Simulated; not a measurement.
## CaC2: energy from the work of forces and stress

```yaml
crystal:
  lattice:
    - [1.86979, -4.36338, 0.00000]
    - [1.86979, 4.36338, 0.00000]
    - [0.00000, 0.00000, 4.74664]
  atoms:
    - { symbol: Ca, position: [0.85448, 0.14552, 0.25000] }
    - { symbol: Ca, position: [0.14552, 0.85448, 0.75000] }
    - { symbol: C, position: [0.56193, 0.43807, 0.39679] }
    - { symbol: C, position: [0.43807, 0.56193, 0.60321] }
    - { symbol: C, position: [0.56193, 0.43807, 0.10321] }
    - { symbol: C, position: [0.43807, 0.56193, 0.89679] }
```

Level of theory: DFT PBE, scalar-relativistic, plane waves, PAW.

Cutoff 420 eV; k points 10×10×8 on the computed 6-atom cell (Γ-centred); Gaussian smearing, width 0.10 eV; no spin polarisation.

At the start the stress (GPa, compression positive, xx yy zz yz xz xy) is 0.79 0.35 1.42 0.00 0.00 0.00 and the forces (eV/Å) are Ca1 (0.00, 0.03, 0.00); Ca2 (0.00, -0.03, 0.00); C3 (0.00, 0.05, 0.12); C4 (0.00, -0.05, -0.12); C5 (0.00, 0.05, -0.12); C6 (0.00, -0.05, 0.12). Each variant moves atoms by u and then strains the cell by ε, so an atom ends at (r + u)(1 + ε); shears are tensor components, each standing twice in ε. The starting volume is 77.45 Å³.

Variant 1: strain (xx yy zz yz xz xy, %) -1.98 -5.36 -2.73 0.00 0.00 0.68, moves (Å) Ca1 (-0.008, 0.090, 0.000); Ca2 (0.008, -0.090, 0.000); C3 (0.005, -0.001, -0.036); C4 (-0.005, 0.001, 0.036); C5 (0.005, -0.001, 0.036); C6 (-0.005, 0.001, -0.036). There the stress is 5.75 18.12 41.51 0.00 0.00 -0.56 GPa and the forces (eV/Å) are Ca1 (0.02, -1.35, 0.00); Ca2 (-0.02, 1.35, 0.00); C3 (-0.01, 0.02, 5.09); C4 (0.01, -0.02, -5.09); C5 (-0.01, 0.02, -5.09); C6 (0.01, -0.02, 5.09).

Variant 2: no strain, moves (Å) C5 (0.000, 0.045, 0.000). There the stress is 0.80 1.41 2.63 -0.75 0.00 0.00 GPa and the forces (eV/Å) are Ca1 (0.00, 0.12, 0.10); Ca2 (0.00, 0.00, -0.05); C3 (0.00, 0.08, 0.05); C4 (0.00, 0.21, -0.10); C5 (0.00, -0.68, 0.26); C6 (0.00, 0.27, -0.25).

Variant 3: no strain, moves (Å) C4 (0.000, 0.090, 0.000). There the stress is 0.84 -1.29 -0.57 -0.79 0.00 0.00 GPa and the forces (eV/Å) are Ca1 (0.00, 0.10, 0.08); Ca2 (0.00, 0.17, -0.16); C3 (0.00, 0.51, 0.57); C4 (0.00, -1.36, -0.41); C5 (0.00, 0.54, -0.22); C6 (0.00, 0.04, 0.13).

Variant 4: strain (xx yy zz yz xz xy, %) 1.56 -0.39 5.89 4.00 0.00 0.00, moves (Å) Ca1 (0.000, -0.066, -0.092); Ca2 (0.000, 0.066, 0.092); C3 (0.000, -0.071, -0.083); C4 (0.000, 0.071, 0.083); C5 (0.000, -0.165, 0.125); C6 (0.000, 0.165, -0.125). There the stress is -4.79 -1.07 12.88 -5.80 0.00 0.00 GPa and the forces (eV/Å) are Ca1 (0.00, -0.09, 0.65); Ca2 (0.00, 0.09, -0.65); C3 (0.00, 0.90, 7.44); C4 (0.00, -0.90, -7.44); C5 (0.00, 1.00, -5.67); C6 (0.00, -1.00, 5.67).

Task: Estimate each change of free energy from forces and stresses by the trapezoid rule along the path (r + tu)(1 + tε), t from 0 to 1, and compare with the computed change.

Result: The derivative of the energy along the path is −F·u(1 + tε) for the atoms and −V σ(1 + tε)⁻¹ : ε for the cell, with F, σ and V taken at t (σ positive in compression; 1 eV/Å³ = 160.2 GPa). Averaging t = 0 and t = 1 gives, in meV per atom:
```tsv
variant	work on atoms	work on cell	sum	computed
1	79.8	87.1	166.8	151.2
2	2.4	0.0	2.4	2.3
3	10.6	0.0	10.6	10.8
4	285.2	-12.0	273.2	350.5
```

The rule is exact for a quadratic energy surface and overshoots a term ct³ by c/2, so the difference between the last two columns measures the net anharmonic part along the path (terms of opposite sign can cancel, and the finite basis adds a little): 2 to 22 % here. The largest difference belongs to a path far outside the harmonic range.

Cost: 5 timed runs behind this (PBE single point; inputs of 6 atoms) needed 35 to 71 s of wall time each (median 53 s), on one thread (processor not recorded). The program was a development build.
